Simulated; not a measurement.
# KIO3: maximally localised Wannier functions, part 2 of 3

Where do the localised orbitals of KIO3 sit, how far are they spread, and how do the settings change that? Plan: PBE, anion s p, 4×4×4; PBE, anion s p, 6×6×6; PBE, anion p, 4×4×4; PBE, cation s and anion p, disentangled, 4×4×4; r2SCAN, anion s p, 4×4×4; r2SCAN, cation s and anion p, disentangled, 4×4×4; r2SCAN, anion p, 4×4×4 (level, trial orbitals, Wannier mesh).

Plane waves, PAW; no spin-orbit coupling unless a run is so named. The steps go on from the part before.

## Step 4: PBE, anion p, 4×4×4

Input file input.yaml:

```yaml
crystal:
  lattice:
    - [3.1196559604, 1.8011342085, 2.6500699174]
    - [-3.1196559604, 1.8011342085, 2.6500699174]
    - [0.0, -3.6022684171, 2.6500699174]
  atoms:
    - { symbol: K, position: [0.0023598138, 0.0023598138, 0.0023598138] }
    - { symbol: I, position: [0.5066299844, 0.5066299844, 0.5066299844] }
    - { symbol: O, position: [0.5470288037, 0.1018525946, 0.5470288037] }
    - { symbol: O, position: [0.5470288037, 0.5470288037, 0.1018525946] }
    - { symbol: O, position: [0.1018525946, 0.5470288037, 0.5470288037] }
kpoints:
  mp_grid: { grid: [4, 4, 4] }
  band_path:
    path:
      - [[0.0, 0.0, 0.0], [0.5, 0.5, 0.5], [0.5253790662789, 0.4746209337211, 0.5]]
      - [[0.5, -0.4746209337211, 0.4746209337211], [0.5, 2.821428197165e-17, -7.125214489055e-18], [0.0, 0.0, 0.0], [0.4873104668606, -0.4873104668606, -8.412553877284e-18]]
      - [[0.5126895331394, -1.425042897811e-17, 0.4873104668606], [0.5, 5.64285639433e-17, 0.5], [0.0, 0.0, 0.0]]
    npoints: 10
hamiltonian:
  xc: pbe
scf:
  occupations: { method: fixed }
  n_extra_bands: 6
output:
  forces: false
  stress: false
  eigenvalues: true
  wannier:
    kmesh: [4, 4, 4]
    projections: [{ species: O, l: p, shell: 2 }, { species: I, l: p, shell: 5 }]
    minimise: true
    write_hr: true
    conv_tol: 1.0e-08
    max_iter: 3000
  write_density: true
  write_potential: true
  elf: true
  volumetric_format: npy
```

The run is started by

```bash
$ dft run input.yaml --threads 2 --pin off --max-ram 20275MiB --backend cpu --events-out ev --progress --plain --runs-dir out
```

The log of the run:

```text
scf.n_extra_bands = 6 over 22 filled bands (N_el = 44.0): the run solves 28 bands
Engine: dft, x86_64-unknown-linux-gnu
Pseudopotentials: kind: paw
Pseudopotential: K, paw, valence charge 9, recommended cutoff 420 eV (normal), K.paw
Pseudopotential: I, paw, valence charge 17, recommended cutoff 420 eV (normal), I.paw
Pseudopotential: O, paw, valence charge 6, recommended cutoff 420 eV (normal), O.paw
Functional definition: PBE
  parameter kappa = 0.804
  parameter beta = 0.06672455060314922
  exchange = pbe_x(kappa = kappa, mu = beta*pi^2/3)
  correlation = pbe_c(beta = beta)
Crystal: 5 atoms, lattice volume = 89.343 Å³
Basis set: ecut = 420 eV, 1767 PW (Γ)
Bands: 28, of which v1, the nominal top of the filled ones, is band 22 counted from 1 (21 counted from 0)
Symmetry: 6 space group operations
Space group: R3m (ITA 160), of the structure as read, at distance tolerance 4.5e-5 Å
k-points: 13 of 64 (time reversal used)
Non-local potential: K, projectors of the file, l = 0: 3, l = 1: 2, l = 2: 2
Non-local potential: I, projectors of the file, l = 0: 2, l = 1: 2, l = 2: 2, l = 3: 2
Non-local potential: O, projectors of the file, l = 0: 2, l = 1: 2, l = 2: 1
PAW form: soft (Blöchl's): semilocal exchange-correlation on the pseudo side does not see the compensation charge
PAW one-centre angular grid: K, 110 points (default); XC on 64 Gauss nodes
PAW one-centre angular grid: I, 590 points (default); XC on 64 Gauss nodes
PAW one-centre angular grid: O, 110 points (default); XC on 64 Gauss nodes
Initial density: superposition of atomic densities (neutral atoms: chi_scale 0, normalization atom), corrected by the library's trained network
Initial wavefunctions: pseudopotential atomic-orbital guess
Functional: x = pbe(κ = 0.804, μ = 0.2195149727645171), c = pbe(β = 0.06672455060314922)
SCF iter   1: F=—  HF=-10750.118542 eV  |F-HF|=—  |Δ(HF+E_count)|=         —  Δρ=2.74e-3  dr2=2.80e-3  ethr=1.77e-3  ⟨swp⟩=5.0  Hψ=1698  notcnv=0  defer=48
preconditioner: auto → Resta (q_TF=auto, 2.425 Å⁻¹)  ε∞=3.4  [insulator: Δε(μ)=2.596 eV  Ē_g=14.489 eV  n_scr=20 (ndim 8)  ℏωp=22.2 eV  f_vac=0.096  ε∞_Penn≈3.4]
SCF iter   2: F=—  HF=-10750.118386 eV  |F-HF|=—  |Δ(HF+E_count)|=   1.56e-4  Δρ=1.38e-3  dr2=5.84e-4  ethr=6.37e-6  ⟨swp⟩=3.0  Hψ=806  notcnv=0  defer=51
SCF iter   3: F=—  HF=-10750.118924 eV  |F-HF|=—  |Δ(HF+E_count)|=   5.38e-4  Δρ=4.60e-4  dr2=1.11e-4  ethr=1.33e-6  ⟨swp⟩=2.8  Hψ=641  notcnv=0  defer=51
SCF iter   4: F=—  HF=-10750.118988 eV  |F-HF|=—  |Δ(HF+E_count)|=   6.47e-5  Δρ=1.22e-4  dr2=1.15e-5  ethr=2.53e-7  ⟨swp⟩=2.0  Hψ=478  notcnv=0  defer=50
SCF iter   5: F=—  HF=-10750.118992 eV  |F-HF|=—  |Δ(HF+E_count)|=   3.86e-6  Δρ=4.35e-5  dr2=1.64e-6  ethr=2.62e-8  ⟨swp⟩=2.0  Hψ=483  notcnv=0  defer=50
SCF iter   6: F=—  HF=-10750.118994 eV  |F-HF|=—  |Δ(HF+E_count)|=   2.40e-6  Δρ=1.21e-5  dr2=1.50e-7  ethr=3.73e-9  ⟨swp⟩=2.0  Hψ=502  notcnv=0  defer=50
SCF iter   7: F=-10750.118995 eV  HF=-10750.118995 eV  |F-HF|=5.20e-9  |Δ(HF+E_count)|=   2.35e-7  Δρ=2.49e-6  dr2=4.83e-9  ethr=2.27e-10  ⟨swp⟩=11.5  Hψ=1781  notcnv=0
SCF 1 converged in 7 iterations: F = -10750.118995 eV  dr2 = 4.83e-9
NSCF: frozen V_eff on 73 k-points
NSCF: frozen V_eff on 16 k-points
the Wannier pass solved 16 of the 64 points of its mesh, and has the states at the others by symmetry: states obtained by the crystal's operations at points that were solved too leave a residual of 3.15e-13 eV (read by the count's bands and the next), within 1.11e-5 eV
NSCF: frozen V_eff on 16 k-points
the Wannier pass solved 16 of the 64 points of its mesh, and has the states at the others by symmetry: states obtained by the crystal's operations at points that were solved too leave a residual of 3.27e-13 eV (read by the count's bands and the next), within 1.11e-5 eV
SCF converged after 7 iterations
Free energy (F): -10750.118995 eV
Harris-Foulkes:  -10750.118995 eV  (|F-HF|=5.20e-9)
Internal energy: -10750.118995 eV  (E = F + TS)
E sigma→0 (E₀):  -10750.118995 eV
Fermi energy:    5.331269 eV
--- Per-component energies (eV) ---
  E_band       = -544.706392
  E_kinetic    = 971.497374
  E_local      = -3942.341185  (includes V_loc(G=0)·N_el)
  E_nonlocal   = 65.348470
  E_hartree    = 1743.644736
  E_xc         = -485.700597
  E_vxc        = -577.348102  (∫ρ·V_xc dr)
  E_paw        = -6070.564152  (= ΣΔE_a)
  E_vpaw       = -549.160039  (= ΣTr[D̂ρ^β])
  E_aug_tail   = 0.007465  (compensation charges beyond the density's cutoff)
  E_ewald      = -3032.011106
  E_smearing   = -0.000000  (= −TS)
  E_closure    = 0.000000  (closes the sum)
  Σ components = -10750.118995   (vs F -10750.118995, Δ=0.00e0)
--- Band table (eV; the first three rows and the last of 13) ---
  k-point 0: bands = ["-41.7387", "-41.7387", "-41.6229", "-41.6229", "-41.5706", "-22.9661", "-15.0259", "-11.9432", "-11.9432", "-6.4587", "-6.4379", "-6.4379", "-4.0697", "-1.0025", "-1.0025", "-0.7978", "3.5292", "3.5292", "3.7900", "3.8120", "3.8120", "4.0477", "10.3509", "12.1572", "12.1572", "12.6941", "12.8123", "12.8123"]
  k-point 1: bands = ["-41.7387", "-41.7385", "-41.6230", "-41.6228", "-41.5706", "-22.9641", "-14.9450", "-12.0797", "-11.9385", "-6.4655", "-6.4368", "-6.4358", "-4.6003", "-1.0356", "-0.9491", "0.4097", "3.3417", "3.3576", "3.6163", "3.7905", "4.0121", "4.0188", "10.5880", "11.3124", "11.8892", "12.6108", "13.0844", "13.3098"]
  k-point 2: bands = ["-41.7387", "-41.7383", "-41.6230", "-41.6227", "-41.5706", "-22.9621", "-14.8561", "-12.2245", "-11.9338", "-6.4779", "-6.4357", "-6.4353", "-4.9556", "-0.9796", "-0.8935", "1.3512", "3.2107", "3.2865", "3.6488", "3.7659", "3.9663", "4.0989", "9.4988", "11.7020", "11.7899", "12.7064", "13.4284", "13.5577"]
  k-point 12: bands = ["-41.7382", "-41.7382", "-41.6227", "-41.6227", "-41.5707", "-22.9558", "-14.4952", "-12.2731", "-12.2731", "-6.7789", "-6.4996", "-6.4996", "-6.4244", "1.2277", "1.2365", "1.2365", "2.6110", "2.6110", "4.2011", "4.2011", "4.5485", "5.3313", "7.9294", "7.9294", "9.3567", "13.3323", "14.6357", "14.6357"]
Wannier search: line search 1 of at most 3000: gauge-dependent spread (as the search counts it) 0.8816925 Å², largest recent change 2.1e-1 Å² and fall left 5.5e-4 Å² against conv_tol 1.0e-8 Å², 0 stops escaped
```

Run time: 6.7 s. Hardware: 2 threads of AMD EPYC 7R13 (Zen 3), shared host; peak memory 0.59 GiB.

wannier.win, as written (k points left out):

```
! dft wannier90 interface
! projections by site (counted from 0) and shell: 2 2P, 3 2P, 4 2P, 1 5P
! states of the run's bands (counted from 1): 14-22, combinations of 23-26
! their least projectability: 0.4418
num_bands = 12
num_wann  = 12
num_iter  = 2000
conv_tol = 1e-8
conv_window = 5
guiding_centres = true
write_hr = true

begin unit_cell_cart
Ang
  3.119655960415045  1.8011342085079802  2.6500699174113276
  -3.119655960415045  1.8011342085079802  2.6500699174113276
  0.0  -3.6022684170659605  2.650069917377345
end unit_cell_cart

begin atoms_frac
K  0.0023598138  0.0023598138  0.0023598138
I  0.5066299844  0.5066299844  0.5066299844
O  0.5470288037  0.1018525946  0.5470288037
O  0.5470288037  0.5470288037  0.1018525946
O  0.1018525946  0.5470288037  0.5470288037
end atoms_frac

mp_grid = 4 4 4
```

wannier.win names the bands that the functions span: 14-22, combinations of 23-26 (counted from 1; 22 are filled). Combinations are drawn from entangled bands, so such a model needn't follow any one band.

The head of wannier.spreads.toml:

```toml
omega_i_ang2 = 15.057505939058089
omega_d_ang2 = 0.021177507130108048
omega_od_ang2 = 0.8322889291095686
omega_total_ang2 = 15.910972375297765
least_projectability = 0.44183345004043034
# wannier90.x and postw90.x on this run's .mmn sum over other b-vectors or weights: another spread, other centres, another Hall conductivity
b_vectors_match_mmn = false
n_iter = 45
converged = true
rejected_fitted_steps = 2
```

The functions (centres in Å, on-site energies from the top of the filled bands):

```
 n       x       y      z  spread (Å²)  on-site (eV)  nearest atoms  distance (Å)
 1   1.370  -0.696  3.153        1.000        -1.526             O3          0.11
 2   1.415  -0.817  3.284        1.071        -1.627             O3          0.12
 3   1.288  -0.839  3.153        1.000        -1.526             O3          0.11
 4  -0.083   1.535  3.153        1.000        -1.526             O4          0.11
 5   0.083   1.535  3.153        1.000        -1.526             O4          0.11
 6   0.000   1.634  3.284        1.071        -1.627             O4          0.12
 7  -1.370  -0.696  3.153        1.000        -1.526             O5          0.11
 8  -1.415  -0.817  3.284        1.071        -1.627             O5          0.12
 9  -1.288  -0.839  3.153        1.000        -1.526             O5          0.11
10  -0.071   0.041  4.144        2.232         1.329             I2          0.14
11   0.071   0.041  4.144        2.232         1.329             I2          0.14
12   0.000  -0.082  4.144        2.232         1.329             I2          0.14
```

The largest hoppings ⟨m, 0|H|n, R⟩, one of each Hermitian pair (signs follow the phases of the functions):

```
m   n      R  distance (Å)  t (eV)
2  10  0 0 0          1.92  -2.358
6  12  0 0 0          1.92   2.358
8  11  0 0 0          1.92   2.358
1  10  0 0 0          1.90   2.202
9  11  0 0 0          1.90   2.202
7  11  0 0 0          1.90   2.202
4  12  0 0 0          1.90  -2.202
5  12  0 0 0          1.90   2.202
```

Interpolated bands at the corners of the path, eV from the top of the filled bands (the lowest 4 left out):

```
point     e5     e6     e7     e8     e9   e10   e11   e12
    Γ  -1.80  -1.54  -1.52  -1.52  -1.28  6.83  6.83  7.34
    T  -2.72  -1.13  -1.13  -0.78   0.00  2.60  2.60  4.03
  H_2  -2.72  -1.15  -1.13  -0.79  -0.01  2.61  2.63  4.04
  H_0  -2.72  -1.15  -1.13  -0.79  -0.01  2.61  2.63  4.04
    L  -2.04  -1.68  -1.57  -1.36  -1.23  4.17  6.37  6.46
    Γ  -1.80  -1.54  -1.52  -1.52  -1.28  6.83  6.83  7.34
  S_0  -2.41  -1.61  -1.59  -0.91  -0.56  3.29  3.97  6.12
  S_2  -2.41  -1.61  -1.59  -0.91  -0.56  3.29  3.97  6.12
    F  -2.41  -1.61  -1.58  -0.90  -0.56  3.28  3.96  6.12
    Γ  -1.80  -1.54  -1.52  -1.52  -1.28  6.83  6.83  7.34
```

Along the path each interpolated band stays within 0.03, 0.04, 0.04, 0.02, 0.01, 0.01, 0.01, 0.02, 0.01, 0.34, 0.21, 0.45 eV of the nearest computed level, from the lowest band up.

## Step 5: PBE, cation s and anion p, disentangled, 4×4×4

Changes to input.yaml since step 4:

```diff
@@ -23,3 +23,3 @@
   occupations: { method: fixed }
-  n_extra_bands: 6
+  n_extra_bands: 13
 output:
@@ -30,3 +30,6 @@
     kmesh: [4, 4, 4]
-    projections: [{ species: O, l: p, shell: 2 }, { species: I, l: p, shell: 5 }]
+    projections:
+      - { species: K, l: s, shell: 4 }
+      - { species: O, l: p, shell: 2 }
+      - { species: I, l: p, shell: 5 }
     minimise: true
@@ -35,5 +38,2 @@
     max_iter: 3000
-  write_density: true
-  write_potential: true
-  elf: true
-  volumetric_format: npy
+    disentanglement: { window: [-4.67, 19.93], frozen_window: [-1.67, 8.73] }
```

The run is started by

```bash
$ dft run input.yaml --threads 2 --pin off --max-ram 20275MiB --backend cpu --events-out ev --progress --plain --runs-dir out
```

The log of the run:

```text
scf.n_extra_bands = 13 over 22 filled bands (N_el = 44.0): the run solves 35 bands
[... 10 set-up lines as earlier in the session ...]
Crystal: 5 atoms, lattice volume = 89.343 Å³
Basis set: ecut = 420 eV, 1767 PW (Γ)
Bands: 35, of which v1, the nominal top of the filled ones, is band 22 counted from 1 (21 counted from 0)
[... 2 set-up lines as earlier in the session ...]
k-points: 13 of 64 (time reversal used)
[... 10 set-up lines as earlier in the session ...]
SCF iter   1: F=—  HF=-10750.118452 eV  |F-HF|=—  |Δ(HF+E_count)|=         —  Δρ=2.73e-3  dr2=2.79e-3  ethr=1.77e-3  ⟨swp⟩=5.0  Hψ=1999  notcnv=0  defer=140
preconditioner: auto → Resta (q_TF=auto, 2.425 Å⁻¹)  ε∞=2.7  [insulator: Δε(μ)=2.596 eV  Ē_g=16.804 eV  n_scr=20 (ndim 8)  ℏωp=22.2 eV  f_vac=0.096  ε∞_Penn≈2.7]
SCF iter   2: F=—  HF=-10750.118386 eV  |F-HF|=—  |Δ(HF+E_count)|=   6.52e-5  Δρ=1.37e-3  dr2=5.61e-4  ethr=6.35e-6  ⟨swp⟩=2.9  Hψ=895  notcnv=0  defer=142
SCF iter   3: F=—  HF=-10750.118919 eV  |F-HF|=—  |Δ(HF+E_count)|=   5.33e-4  Δρ=4.77e-4  dr2=1.15e-4  ethr=1.28e-6  ⟨swp⟩=2.8  Hψ=653  notcnv=0  defer=142
SCF iter   4: F=—  HF=-10750.118985 eV  |F-HF|=—  |Δ(HF+E_count)|=   6.61e-5  Δρ=1.25e-4  dr2=1.13e-5  ethr=2.61e-7  ⟨swp⟩=2.0  Hψ=516  notcnv=0  defer=142
SCF iter   5: F=—  HF=-10750.118992 eV  |F-HF|=—  |Δ(HF+E_count)|=   6.86e-6  Δρ=4.18e-5  dr2=1.37e-6  ethr=2.58e-8  ⟨swp⟩=2.0  Hψ=539  notcnv=0  defer=141
SCF iter   6: F=—  HF=-10750.118995 eV  |F-HF|=—  |Δ(HF+E_count)|=   2.33e-6  Δρ=1.06e-5  dr2=1.09e-7  ethr=3.12e-9  ⟨swp⟩=2.0  Hψ=527  notcnv=0  defer=141
SCF iter   7: F=-10750.118995 eV  HF=-10750.118995 eV  |F-HF|=4.50e-9  |Δ(HF+E_count)|=   1.97e-7  Δρ=2.27e-6  dr2=3.76e-9  ethr=2.27e-10  ⟨swp⟩=13.5  Hψ=2789  notcnv=0
SCF 1 converged in 7 iterations: F = -10750.118995 eV  dr2 = 3.76e-9
NSCF: frozen V_eff on 73 k-points
NSCF: frozen V_eff on 16 k-points
the Wannier pass solved 16 of the 64 points of its mesh, and has the states at the others by symmetry: states obtained by the crystal's operations at points that were solved too leave a residual of 2.50e-13 eV (read by the count's bands and the next), within 1.11e-5 eV
NSCF: frozen V_eff on 16 k-points
the Wannier pass solved 16 of the 64 points of its mesh, and has the states at the others by symmetry: states obtained by the crystal's operations at points that were solved too leave a residual of 4.88e-13 eV (read by the count's bands and the next), within 1.11e-5 eV
SCF converged after 7 iterations
Free energy (F): -10750.118995 eV
Harris-Foulkes:  -10750.118995 eV  (|F-HF|=4.50e-9)
Internal energy: -10750.118995 eV  (E = F + TS)
E sigma→0 (E₀):  -10750.118995 eV
Fermi energy:    5.331276 eV
--- Per-component energies (eV) ---
  E_band       = -544.706263
  E_kinetic    = 971.497309
  E_local      = -3942.340792  (includes V_loc(G=0)·N_el)
  E_nonlocal   = 65.348427
  E_hartree    = 1743.644420
  E_xc         = -485.700582
  E_vxc        = -577.348084  (∫ρ·V_xc dr)
  E_paw        = -6070.564136  (= ΣΔE_a)
  E_vpaw       = -549.160018  (= ΣTr[D̂ρ^β])
  E_aug_tail   = 0.007465  (compensation charges beyond the density's cutoff)
  E_ewald      = -3032.011106
  E_smearing   = -0.000000  (= −TS)
  E_closure    = -0.000000  (closes the sum)
  Σ components = -10750.118995   (vs F -10750.118995, Δ=0.00e0)
--- Band table (eV; the first three rows and the last of 13) ---
  k-point 0: bands = ["-41.7387", "-41.7387", "-41.6229", "-41.6229", "-41.5706", "-22.9661", "-15.0259", "-11.9432", "-11.9432", "-6.4587", "-6.4379", "-6.4379", "-4.0697", "-1.0025", "-1.0025", "-0.7978", "3.5292", "3.5292", "3.7900", "3.8120", "3.8120", "4.0477", "10.3509", "12.1572", "12.1572", "12.6941", "12.8123", "12.8123", "14.2373", "14.2373", "14.3623", "16.8433", "17.2350", "17.2350", "19.7200"]
  k-point 1: bands = ["-41.7387", "-41.7385", "-41.6230", "-41.6228", "-41.5706", "-22.9641", "-14.9450", "-12.0797", "-11.9385", "-6.4655", "-6.4368", "-6.4358", "-4.6003", "-1.0356", "-0.9491", "0.4097", "3.3417", "3.3576", "3.6163", "3.7905", "4.0121", "4.0188", "10.5881", "11.3124", "11.8892", "12.6108", "13.0844", "13.3098", "14.0145", "14.8904", "15.0356", "15.9371", "16.9269", "17.2174", "18.2705"]
  k-point 2: bands = ["-41.7387", "-41.7383", "-41.6230", "-41.6227", "-41.5706", "-22.9621", "-14.8561", "-12.2245", "-11.9338", "-6.4779", "-6.4357", "-6.4353", "-4.9556", "-0.9796", "-0.8935", "1.3513", "3.2107", "3.2866", "3.6488", "3.7659", "3.9663", "4.0989", "9.4988", "11.7021", "11.7899", "12.7064", "13.4284", "13.5577", "14.5758", "14.6877", "15.4012", "15.6535", "16.6943", "16.7959", "17.3483"]
  k-point 12: bands = ["-41.7382", "-41.7382", "-41.6227", "-41.6227", "-41.5707", "-22.9559", "-14.4952", "-12.2731", "-12.2731", "-6.7789", "-6.4996", "-6.4996", "-6.4244", "1.2277", "1.2365", "1.2365", "2.6110", "2.6110", "4.2011", "4.2011", "4.5485", "5.3313", "7.9294", "7.9294", "9.3567", "13.3323", "14.6356", "14.6356", "14.6697", "15.7191", "15.7191", "16.0746", "16.0746", "16.4610", "19.3025"]
Wannier search: line search 1 of at most 3000: gauge-dependent spread (as the search counts it) 0.7924379 Å², largest recent change 3.6e0 Å² and fall left 1.3e-2 Å² against conv_tol 1.0e-8 Å², 0 stops escaped
```

It took 9.5 s on 2 threads of AMD EPYC 7R13 (Zen 3), shared host; peak memory 0.61 GiB.

wannier.win, as written (k points left out):

```
! dft wannier90 interface
! projections by site (counted from 0) and shell: 0 4S, 2 2P, 3 2P, 4 2P, 1 5P
! states of the run's bands (counted from 1): 1-37
num_bands = 37
num_wann  = 13
num_iter  = 2000
conv_tol = 1e-8
conv_window = 5
dis_win_min = -4.67
dis_win_max = 19.93
dis_froz_min = -1.67
dis_froz_max = 8.73
dis_num_iter = 10000
guiding_centres = true
write_hr = true

begin unit_cell_cart
Ang
  3.119655960415045  1.8011342085079802  2.6500699174113276
  -3.119655960415045  1.8011342085079802  2.6500699174113276
  0.0  -3.6022684170659605  2.650069917377345
end unit_cell_cart

begin atoms_frac
K  0.0023598138  0.0023598138  0.0023598138
I  0.5066299844  0.5066299844  0.5066299844
O  0.5470288037  0.1018525946  0.5470288037
O  0.5470288037  0.5470288037  0.1018525946
O  0.1018525946  0.5470288037  0.5470288037
end atoms_frac

mp_grid = 4 4 4
```

The windows are typed on the program's own energy scale, on which the last band filled by count tops at 5.33 eV.

The head of wannier.spreads.toml:

```toml
omega_i_ang2 = 15.167754560595657
omega_d_ang2 = 0.008444594202375862
omega_od_ang2 = 0.7012893105860942
omega_total_ang2 = 15.877488465384127
least_projectability = 0.10160608551774812
# wannier90.x and postw90.x on this run's .mmn sum over other b-vectors or weights: another spread, other centres, another Hall conductivity
b_vectors_match_mmn = false
n_iter = 39
converged = true
rejected_fitted_steps = 2
dis_converged = true
dis_n_iter = 550
dis_n_moved = 0
dis_level_miss = 0.0023614654189119044
```

The functions (centres in Å, on-site energies from the top of the filled bands):

```
 n       x       y      z  spread (Å²)  on-site (eV)  nearest atoms  distance (Å)
 1   0.000   0.000  1.349        2.544         7.610             K1          1.33
 2   1.371  -0.710  3.165        0.923        -1.442             O3          0.09
 3   1.410  -0.814  3.258        0.821        -1.520             O3          0.09
 4   1.300  -0.833  3.165        0.923        -1.442             O3          0.09
 5  -0.071   1.543  3.165        0.923        -1.442             O4          0.09
 6   0.071   1.543  3.165        0.923        -1.442             O4          0.09
 7   0.000   1.628  3.258        0.821        -1.520             O4          0.09
 8  -1.371  -0.710  3.165        0.923        -1.442             O5          0.09
 9  -1.410  -0.814  3.258        0.821        -1.520             O5          0.09
10  -1.300  -0.833  3.165        0.923        -1.442             O5          0.09
11  -0.125   0.072  4.136        1.777         1.375             I2          0.18
12   0.125   0.072  4.136        1.777         1.375             I2          0.18
13   0.000  -0.144  4.136        1.777         1.375             I2          0.18
```

The largest hoppings ⟨m, 0|H|n, R⟩, one of each Hermitian pair (signs follow the phases of the functions):

```
 m   n      R  distance (Å)  t (eV)
 5  13  0 0 0          1.95  -2.474
10  12  0 0 0          1.95   2.474
 4  11  0 0 0          1.95   2.474
 6  13  0 0 0          1.95   2.474
 8  12  0 0 0          1.95   2.474
 2  11  0 0 0          1.95   2.474
 3  11  0 0 0          1.98  -1.831
 9  12  0 0 0          1.98   1.831
 7  13  0 0 0          1.98   1.831
 7  11  0 0 0          1.79  -1.125
 9  11  0 0 0          1.79   1.125
 3  12  0 0 0          1.79  -1.125
 3  13  0 0 0          1.79   1.125
 9  13  0 0 0          1.79  -1.125
```

Interpolated bands at the corners of the path, eV from the top of the filled bands (the lowest 5 left out):

```
point     e6     e7     e8     e9   e10   e11   e12   e13
    Γ  -1.54  -1.52  -1.52  -1.28  6.00  6.85  6.85  8.16
    T  -1.13  -1.13  -0.78   0.00  2.60  2.60  4.21  8.38
  H_2  -1.14  -1.13  -0.79  -0.01  2.61  2.63  4.23  8.38
  H_0  -1.14  -1.13  -0.79  -0.01  2.61  2.63  4.23  8.38
    L  -1.68  -1.57  -1.36  -1.23  4.21  6.45  6.65  8.28
    Γ  -1.54  -1.52  -1.52  -1.28  6.00  6.85  6.85  8.16
  S_0  -1.61  -1.59  -0.91  -0.56  3.29  4.05  6.27  8.34
  S_2  -1.61  -1.59  -0.91  -0.56  3.29  4.05  6.27  8.34
    F  -1.61  -1.58  -0.90  -0.56  3.28  4.05  6.27  8.34
    Γ  -1.54  -1.52  -1.52  -1.28  6.00  6.85  6.85  8.16
```

Along the path each interpolated band stays within 0.01, 0.01, 0.04, 0.00, 0.00, 0.01, 0.00, 0.01, 0.01, 0.83, 0.36, 0.68 and so on, 0.68 at most for the rest, eV of the nearest computed level, from the lowest band up; bands outside the frozen window needn't match, and between the mesh's points a coarse mesh lets the others stray too.

The least projectability is 0.10: some state is hardly reached by the trial orbitals.

(Continued in part 3 of 3.)
